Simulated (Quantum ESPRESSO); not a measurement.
# TePtSe (P3m1) in Quantum ESPRESSO: equation of state

Aim: energy against volume of TePtSe in PBEsol, for its equilibrium volume and stiffness.

Everything below comes from runs of Quantum ESPRESSO 7.5. Logs are shortened: lines on timing, memory, paths and dates and some standing lists are left out, and cuts for length are marked.

## (1) Starting point

It takes space group P3m1 (No. 156, trigonal). Conventional cell: a = 3.908 Å, b = 3.908 Å, c = 5.342 Å, α = 90.00°, β = 90.00°, γ = 120.00°. Pt (site symmetry 3m) has 3 Se at 2.59 Å and 3 Te at 2.65 Å as nearest neighbours. Te (site symmetry 3m) is surrounded by 3 Pt at 2.65 Å. Se (site symmetry 3m) has 3 Pt at 2.59 Å as nearest neighbours.

The cell comes from a database or a generator and needn't be the stable form of this composition.

## (2) Single point, PBEsol, 22.14 Å³/atom

Input file pw.in:

```
&CONTROL
  calculation = 'scf'
  prefix = 'pwscf'
  outdir = './tmp'
  pseudo_dir = './pseudo'
  tprnfor = .true.
  tstress = .true.
  disk_io = 'nowf'
/
&SYSTEM
  ibrav = 0
  nat = 3
  ntyp = 3
  ecutwfc = 45
  ecutrho = 360
  nbnd = 21
  occupations = 'smearing'
  smearing = 'fd'
  degauss = 0.00367493
/
&ELECTRONS
  conv_thr = 6d-10
  electron_maxstep = 120
  mixing_beta = 0.5
/
ATOMIC_SPECIES
Pt   195.0840 pt_pbesol_v1.4.uspp.F.UPF
Te   127.6000 te_pbesol_v1.uspp.F.UPF
Se    78.9710 se_pbesol_v1.uspp.F.UPF
CELL_PARAMETERS angstrom
   3.8278967096    0.0000000000    0.0000000000
  -1.9139483548    3.3150557936    0.0000000000
   0.0000000000    0.0000000000    5.2333550116
ATOMIC_POSITIONS crystal
Pt     0.3333333333    0.6666666667    0.9924856600
Te     0.0000000000    0.0000000000    0.2526146700
Se     0.6666666667    0.3333333333    0.7548986700
K_POINTS automatic
8 8 5 0 0 0
```

Potentials or basis: GBRV 1.5 PBEsol.

Run with:

```sh
$ OMP_NUM_THREADS=1 mpirun -n 2 pw.x -nk 2 -in pw.in > pw.out
```

pw.out:

```text
This program is part of the open-source Quantum ESPRESSO suite
     for quantum simulation of materials; please cite
[... 6 lines left out ...]
     using ibrav=0 with symmetry is DISCOURAGED, use correct ibrav instead

     K-points division:     npool     =       2
     Subspace diagonalization in iterative solution of the eigenvalue problem:
     a serial algorithm will be used

     G-vector sticks info
     --------------------
     sticks:   dense  smooth     PW     G-vecs:    dense   smooth      PW
     Sum        1285     649    199                51611    18247    3005

     Using Slab Decomposition

     bravais-lattice index     =            0
     lattice parameter (alat)  =       7.2337  a.u.
     unit-cell volume          =     448.1546 (a.u.)^3
     number of atoms/cell      =            3
     number of atomic types    =            3
     number of electrons       =        28.00
     number of Kohn-Sham states=           21
     kinetic-energy cutoff     =      45.0000  Ry
     charge density cutoff     =     360.0000  Ry
     scf convergence threshold =      6.0E-10
     mixing beta               =       0.5000
     number of iterations used =            8  plain     mixing
     Exchange-correlation= SLA  PW   PSX  PSC
                           (   1   4  10   8   0   0   0)

     celldm(1)=   7.233676  celldm(2)=   0.000000  celldm(3)=   0.000000
     celldm(4)=   0.000000  celldm(5)=   0.000000  celldm(6)=   0.000000

     crystal axes: (cart. coord. in units of alat)
               a(1) = (   1.000000   0.000000   0.000000 )
               a(2) = (  -0.500000   0.866025   0.000000 )
               a(3) = (   0.000000   0.000000   1.367162 )

     reciprocal axes: (cart. coord. in units 2 pi/alat)
               b(1) = (  1.000000  0.577350 -0.000000 )
               b(2) = (  0.000000  1.154701  0.000000 )
               b(3) = (  0.000000 -0.000000  0.731442 )

     PseudoPot. # 1 for Pt read from file:
     pt_pbesol_v1.4.uspp.F.UPF
     Pseudo is Ultrasoft + core correction, Zval = 16.0
     Generated by new atomic code, or converted to UPF format
     Using radial grid of  985 points,  6 beta functions with:
                l(1) =   0
                l(2) =   0
                l(3) =   1
                l(4) =   1
                l(5) =   2
                l(6) =   2
     Q(r) pseudized with  8 coefficients,  rinner =    1.300   1.300   1.300
                                                       1.300   1.300

     PseudoPot. # 2 for Te read from file:
     te_pbesol_v1.uspp.F.UPF
     Pseudo is Ultrasoft + core correction, Zval =  6.0
     Generated by new atomic code, or converted to UPF format
     Using radial grid of  891 points,  5 beta functions with:
                l(1) =   0
                l(2) =   0
                l(3) =   1
                l(4) =   1
                l(5) =   2
     Q(r) pseudized with  6 coefficients,  rinner =    1.800   1.800   1.800
                                                       1.800   1.800

     PseudoPot. # 3 for Se read from file:
     se_pbesol_v1.uspp.F.UPF
     Pseudo is Ultrasoft + core correction, Zval =  6.0
     Generated by new atomic code, or converted to UPF format
     Using radial grid of  877 points,  6 beta functions with:
                l(1) =   0
                l(2) =   0
                l(3) =   1
                l(4) =   1
                l(5) =   2
                l(6) =   2
     Q(r) pseudized with  8 coefficients,  rinner =    1.300   1.300   1.300
                                                       1.300   1.300

     atomic species   valence    mass     pseudopotential
     Pt               16.00   195.08400     Pt( 1.00)
     Te                6.00   127.60000     Te( 1.00)
     Se                6.00    78.97100     Se( 1.00)

      6 Sym. Ops. (no inversion) found

   Cartesian axes

     site n.     atom                  positions (alat units)
         1        Pt     tau(   1) = (  -0.0000000   0.5773503   1.3568887  )
         2        Te     tau(   2) = (   0.0000000   0.0000000   0.3453652  )
         3        Se     tau(   3) = (   0.5000000   0.2886751   1.0320688  )

     number of k points=    40  Fermi-Dirac smearing, width (Ry)=  0.0037
                       cart. coord. in units 2pi/alat
        k(    1) = (   0.0000000   0.0000000   0.0000000), wk =   0.0062500
        k(    2) = (   0.0000000   0.0000000   0.1462884), wk =   0.0125000
        k(    3) = (   0.0000000   0.0000000   0.2925769), wk =   0.0125000
        k(    4) = (   0.0000000   0.1443376   0.0000000), wk =   0.0375000
        k(    5) = (   0.0000000   0.1443376   0.1462884), wk =   0.0375000
        k(    6) = (   0.0000000   0.1443376   0.2925769), wk =   0.0375000
[... 32 lines left out ...]
        k(   39) = (  -0.1250000  -0.5051815   0.1462884), wk =   0.0750000
        k(   40) = (  -0.1250000  -0.5051815   0.2925769), wk =   0.0750000

     Dense  grid:    51611 G-vectors     FFT dimensions: (  45,  45,  60)

     Smooth grid:    18247 G-vectors     FFT dimensions: (  32,  32,  45)

     Initial potential from superposition of free atoms

     starting charge      27.4997, renormalised to      28.0000

     negative rho (up, down):  1.832E-01 0.000E+00
     Starting wfcs are   20 randomized atomic wfcs +    1 random wfcs

     Self-consistent Calculation

     iteration #  1     ecut=    45.00 Ry     beta= 0.50
     Davidson diagonalization with overlap
     ethr =  1.00E-02,  avg # of iterations =  5.1

     negative rho (up, down):  1.699E-01 0.000E+00

     total energy              =    -279.41905773 Ry
     estimated scf accuracy    <       1.95512641 Ry

     iteration #  2     ecut=    45.00 Ry     beta= 0.50
     Davidson diagonalization with overlap
     ethr =  6.98E-03,  avg # of iterations =  2.0

     negative rho (up, down):  1.740E-01 0.000E+00

     total energy              =    -280.03750157 Ry
     estimated scf accuracy    <       2.61453616 Ry

     iteration #  3     ecut=    45.00 Ry     beta= 0.50
     Davidson diagonalization with overlap
     ethr =  6.98E-03,  avg # of iterations =  1.9

     negative rho (up, down):  1.730E-01 0.000E+00

     total energy              =    -280.35644774 Ry
     estimated scf accuracy    <       0.04329245 Ry

     iteration #  4     ecut=    45.00 Ry     beta= 0.50
     Davidson diagonalization with overlap
     ethr =  1.55E-04,  avg # of iterations =  2.8

     negative rho (up, down):  1.723E-01 0.000E+00

     total energy              =    -280.36626688 Ry
     estimated scf accuracy    <       0.00286196 Ry

     iteration #  5     ecut=    45.00 Ry     beta= 0.50
     Davidson diagonalization with overlap
     c_bands:  1 eigenvalues not converged
     ethr =  1.02E-05,  avg # of iterations =  6.1

     negative rho (up, down):  1.723E-01 0.000E+00

     total energy              =    -280.36641509 Ry
     estimated scf accuracy    <       0.00080266 Ry

     iteration #  6     ecut=    45.00 Ry     beta= 0.50
     Davidson diagonalization with overlap
     ethr =  2.87E-06,  avg # of iterations =  2.5

     negative rho (up, down):  1.724E-01 0.000E+00

     total energy              =    -280.36654891 Ry
     estimated scf accuracy    <       0.00006216 Ry

     iteration #  7     ecut=    45.00 Ry     beta= 0.50
     Davidson diagonalization with overlap
     ethr =  2.22E-07,  avg # of iterations =  4.8

     negative rho (up, down):  1.724E-01 0.000E+00

     total energy              =    -280.36658354 Ry
     estimated scf accuracy    <       0.00001609 Ry

     iteration #  8     ecut=    45.00 Ry     beta= 0.50
     Davidson diagonalization with overlap
     ethr =  5.75E-08,  avg # of iterations =  1.9

     negative rho (up, down):  1.724E-01 0.000E+00
[... 8 lines left out ...]
     negative rho (up, down):  1.724E-01 0.000E+00

     total energy              =    -280.36658711 Ry
     estimated scf accuracy    <       0.00000003 Ry

     iteration # 10     ecut=    45.00 Ry     beta= 0.50
     Davidson diagonalization with overlap
     ethr =  9.91E-11,  avg # of iterations =  1.6

     negative rho (up, down):  1.724E-01 0.000E+00

     total energy              =    -280.36658711 Ry
     estimated scf accuracy    <          1.1E-09 Ry

     iteration # 11     ecut=    45.00 Ry     beta= 0.50
     Davidson diagonalization with overlap
     ethr =  4.09E-12,  avg # of iterations =  5.6

     negative rho (up, down):  1.724E-01 0.000E+00

     End of self-consistent calculation

          k = 0.0000 0.0000 0.0000 (  2307 PWs)   bands (ev):

   -42.5414 -42.5414 -42.4728  -3.9465  -0.7038   4.0740   4.9212   4.9212
     7.1554   7.1554   8.4884  10.4377  10.4377  11.9878  12.7838  12.7838
    14.1480  15.9269  17.7688  17.7688  21.6176

          k = 0.0000 0.0000 0.1463 (  2283 PWs)   bands (ev):

   -42.5414 -42.5414 -42.4728  -3.8143  -1.0936   4.6521   4.9379   4.9379
     7.1449   7.1449   8.4819  10.2739  10.2739  11.1181  13.0824  13.0824
    14.5602  16.5783  17.6087  17.6087  21.0950

          k = 0.0000 0.0000 0.2926 (  2319 PWs)   bands (ev):

   -42.5414 -42.5414 -42.4728  -3.5277  -1.7201   4.9651   4.9651   5.7073
     7.1292   7.1292   8.4070   9.8917  10.0472  10.0472  13.5882  13.5882
    15.3580  17.2465  17.2465  17.3721  19.6305

          k = 0.0000 0.1443 0.0000 (  2287 PWs)   bands (ev):

   -42.5427 -42.5417 -42.4725  -3.7791  -0.7600   4.2759   5.0257   5.0266
     6.9499   7.0619   8.2396   9.7047  10.1750  11.3993  12.5521  12.8719
    15.2024  16.6432  17.6203  18.3277  20.0495

          k = 0.0000 0.1443 0.1463 (  2288 PWs)   bands (ev):

   -42.5427 -42.5417 -42.4725  -3.6507  -1.1016   4.5699   5.0660   5.2115
     6.9637   7.0208   8.3228   9.6208   9.9374  10.9455  12.3340  13.4363
    15.5536  17.0241  17.7006  17.8263  19.1947
[... 165 lines left out ...]
   -42.5459 -42.5425 -42.4720  -3.2359  -1.0467   4.4402   5.2252   5.7288
     6.0064   6.9826   7.7135   9.3624   9.7883  11.1281  11.4463  12.4587
    14.8174  16.5968  18.3948  19.6704  20.5724

          k = 0.0000-0.2887 0.2926 (  2278 PWs)   bands (ev):

   -42.5459 -42.5425 -42.4720  -3.0181  -1.4274   4.4692   5.2328   5.5438
     6.4826   6.9453   7.7870   9.8387   9.9671  10.3711  11.5554  12.1631
    14.7181  16.6930  18.3767  20.0920  20.2394

          k = 0.0000-0.4330 0.1463 (  2287 PWs)   bands (ev):

   -42.5491 -42.5432 -42.4715  -2.7577  -0.9646   4.0933   5.2025   5.4026
     6.6152   7.1985   7.5421   8.5731   8.7872   9.9509  11.4490  12.8251
    14.8618  15.8791  19.0066  19.6607  20.2023

          k = 0.0000-0.4330 0.2926 (  2277 PWs)   bands (ev):

   -42.5491 -42.5432 -42.4715  -2.6539  -1.0787   3.9710   4.9928   5.3483
     6.7397   7.2092   7.6943   8.3077   9.1034  10.5216  11.8534  12.1620
    14.6588  15.7977  19.0085  20.2947  20.4189

          k =-0.1250-0.3608 0.1463 (  2280 PWs)   bands (ev):

   -42.5477 -42.5435 -42.4717  -2.9016  -1.0162   4.5406   5.1123   5.5713
     6.2047   6.8274   7.6358   8.6790   9.0587  10.5935  11.2716  12.6989
    15.3067  17.0562  18.1429  18.8412  20.0826

          k =-0.1250-0.3608 0.2926 (  2283 PWs)   bands (ev):

   -42.5477 -42.5435 -42.4717  -2.7511  -1.2290   4.4074   4.9084   5.5852
     6.5201   6.8309   7.7259   9.0274   9.1839   9.9577  11.6658  12.5707
    15.3825  16.8214  18.6610  19.2571  20.4109

          k =-0.1250-0.5052 0.1463 (  2287 PWs)   bands (ev):

   -42.5497 -42.5443 -42.4713  -2.5430  -0.9209   3.9770   5.1535   5.6888
     6.7486   6.8527   7.6525   8.0416   8.1207   9.9247  11.4362  12.6312
    15.3558  16.6798  17.9191  19.9390  20.4484

          k =-0.1250-0.5052 0.2926 (  2277 PWs)   bands (ev):

   -42.5497 -42.5443 -42.4713  -2.5000  -0.9155   3.8436   4.9668   5.6180
     6.5871   7.0396   7.6549   7.8646   8.4956   9.7061  12.2204  12.9376
    15.2370  16.3986  18.7006  19.3289  20.4821

     the Fermi energy is    11.2449 ev

!    total energy              =    -280.36658711 Ry
     estimated scf accuracy    <          3.5E-10 Ry
     smearing contrib. (-TS)   =      -0.00054408 Ry
     internal energy E=F+TS    =    -280.36604303 Ry

     The total energy is F=E-TS. E is the sum of the following terms:
     one-electron contribution =     -95.99961105 Ry
     hartree contribution      =      63.25508708 Ry
     xc contribution           =    -100.56010399 Ry
     ewald contribution        =    -147.06141508 Ry

     convergence has been achieved in  11 iterations

     negative rho (up, down):  1.724E-01 0.000E+00

     Forces acting on atoms (cartesian axes, Ry/au):

     atom    1 type  1   force =     0.00000000    0.00000000   -0.02375832
     atom    2 type  2   force =     0.00000000    0.00000000    0.04392679
     atom    3 type  3   force =     0.00000000    0.00000000   -0.02016847

     Total force =     0.053859     Total SCF correction =     0.000021

     Computing stress (Cartesian axis) and pressure

     negative rho (up, down):  1.724E-01 0.000E+00
          total   stress  (Ry/bohr**3)                   (kbar)     P=       57.57
   0.00047822   0.00000000   0.00000000           70.35        0.00        0.00
   0.00000000   0.00047822   0.00000000            0.00       70.35        0.00
   0.00000000   0.00000000   0.00021759            0.00        0.00       32.01

=------------------------------------------------------------------------------=
   JOB DONE.
=------------------------------------------------------------------------------=
```

Wall time 20 s (2 MPI ranks of Intel Xeon 6975P-C (Granite Rapids), shared host); peak memory 0.34 GiB.

Results:

```
Free energy            : -3814.5817 eV
Pressure               : 5.8 GPa
Largest force          : 1.129 eV/Å
Band gap on the k mesh : none (metal or under the smearing width)
```

Caveat: forces of over 1 eV/Å show positions far from the minimum, so gaps and moduli don't describe the material at rest.

## (3) Single point, PBEsol, 22.61 Å³/atom

pw.in: that of step 2 with these lines changed.

```diff
@@ -30,5 +30,5 @@
 CELL_PARAMETERS angstrom
-   3.8278967096    0.0000000000    0.0000000000
-  -1.9139483548    3.3150557936    0.0000000000
-   0.0000000000    0.0000000000    5.2333550116
+   3.8548546168    0.0000000000    0.0000000000
+  -1.9274273084    3.3384020261    0.0000000000
+   0.0000000000    0.0000000000    5.2702108387
 ATOMIC_POSITIONS crystal
```

Potentials or basis: GBRV 1.5 PBEsol.

Run with:

```sh
$ OMP_NUM_THREADS=1 mpirun -n 2 pw.x -nk 2 -in pw.in > pw.out
```

Wall time 23 s (2 MPI ranks of Intel Xeon 6975P-C (Granite Rapids), shared host); peak memory 0.34 GiB.

It converged, with:

```yaml
Free_energy: -3814.6208 eV
Pressure: 2.9 GPa
Largest_force: 0.797 eV/Å
Band_gap_on_the_k_mesh: none (metal or under the smearing width)
```

## (4) Single point, PBEsol, 23.08 Å³/atom

pw.in: that of step 3 with these lines changed.

```diff
@@ -30,5 +30,5 @@
 CELL_PARAMETERS angstrom
-   3.8548546168    0.0000000000    0.0000000000
-  -1.9274273084    3.3384020261    0.0000000000
-   0.0000000000    0.0000000000    5.2702108387
+   3.8814406612    0.0000000000    0.0000000000
+  -1.9407203306    3.3614262159    0.0000000000
+   0.0000000000    0.0000000000    5.3065582689
 ATOMIC_POSITIONS crystal
```

Run with:

```sh
$ OMP_NUM_THREADS=1 mpirun -n 2 pw.x -nk 2 -in pw.in > pw.out
```

Wall time 19 s (2 MPI ranks of Intel Xeon 6975P-C (Granite Rapids), shared host); peak memory 0.34 GiB.

The run converged. Its results:

```yaml
Free_energy: -3814.6360 eV
Pressure: 0.3 GPa
Largest_force: 0.494 eV/Å
Band_gap_on_the_k_mesh: none (metal or under the smearing width)
```

## (5) Single point, PBEsol, 23.55 Å³/atom

pw.in: that of step 4 with these lines changed.

```diff
@@ -30,5 +30,5 @@
 CELL_PARAMETERS angstrom
-   3.8814406612    0.0000000000    0.0000000000
-  -1.9407203306    3.3614262159    0.0000000000
-   0.0000000000    0.0000000000    5.3065582689
+   3.9076674072    0.0000000000    0.0000000000
+  -1.9538337036    3.3841392442    0.0000000000
+   0.0000000000    0.0000000000    5.3424144800
 ATOMIC_POSITIONS crystal
```

Run with:

```sh
$ OMP_NUM_THREADS=1 mpirun -n 2 pw.x -nk 2 -in pw.in > pw.out
```

It took 20 s on 2 MPI ranks of Intel Xeon 6975P-C (Granite Rapids), shared host; peak memory 0.34 GiB.

Results (log left out):

```yaml
Free_energy: -3814.6300 eV
Pressure: -1.9 GPa
Largest_force: 0.335 eV/Å
Band_gap_on_the_k_mesh: none (metal or under the smearing width)
```

## (6) Single point, PBEsol, 24.02 Å³/atom

pw.in: that of step 5 with these lines changed.

```diff
@@ -30,5 +30,5 @@
 CELL_PARAMETERS angstrom
-   3.9076674072    0.0000000000    0.0000000000
-  -1.9538337036    3.3841392442    0.0000000000
-   0.0000000000    0.0000000000    5.3424144800
+   3.9335467535    0.0000000000    0.0000000000
+  -1.9667733767    3.4065514155    0.0000000000
+   0.0000000000    0.0000000000    5.3777957395
 ATOMIC_POSITIONS crystal
```

Potentials or basis: GBRV 1.5 PBEsol.

Run with:

```sh
$ OMP_NUM_THREADS=1 mpirun -n 2 pw.x -nk 2 -in pw.in > pw.out
```

Run time: 19 s. Hardware: 2 MPI ranks of Intel Xeon 6975P-C (Granite Rapids), shared host; peak memory 0.36 GiB.

The run converged. Its results:

```yaml
Free_energy: -3814.6054 eV
Pressure: -3.9 GPa
Largest_force: 0.295 eV/Å
Band_gap_on_the_k_mesh: none (metal or under the smearing width)
```

## (7) Single point, PBEsol, 24.49 Å³/atom

pw.in: that of step 6 with these lines changed.

```diff
@@ -30,5 +30,5 @@
 CELL_PARAMETERS angstrom
-   3.9335467535    0.0000000000    0.0000000000
-  -1.9667733767    3.4065514155    0.0000000000
-   0.0000000000    0.0000000000    5.3777957395
+   3.9590899806    0.0000000000    0.0000000000
+  -1.9795449903    3.4286724991    0.0000000000
+   0.0000000000    0.0000000000    5.4127174695
 ATOMIC_POSITIONS crystal
```

Run with:

```sh
$ OMP_NUM_THREADS=1 mpirun -n 2 pw.x -nk 2 -in pw.in > pw.out
```

Run time: 20 s. Hardware: 2 MPI ranks of Intel Xeon 6975P-C (Granite Rapids), shared host; peak memory 0.36 GiB.

The run converged. Its results:

| Item | Value |
| --- | --- |
| Free energy | -3814.5642 eV |
| Pressure | -5.7 GPa |
| Largest force | 0.456 eV/Å |
| Band gap on the k mesh | none (metal or under the smearing width) |

[end of part 1 of 2]
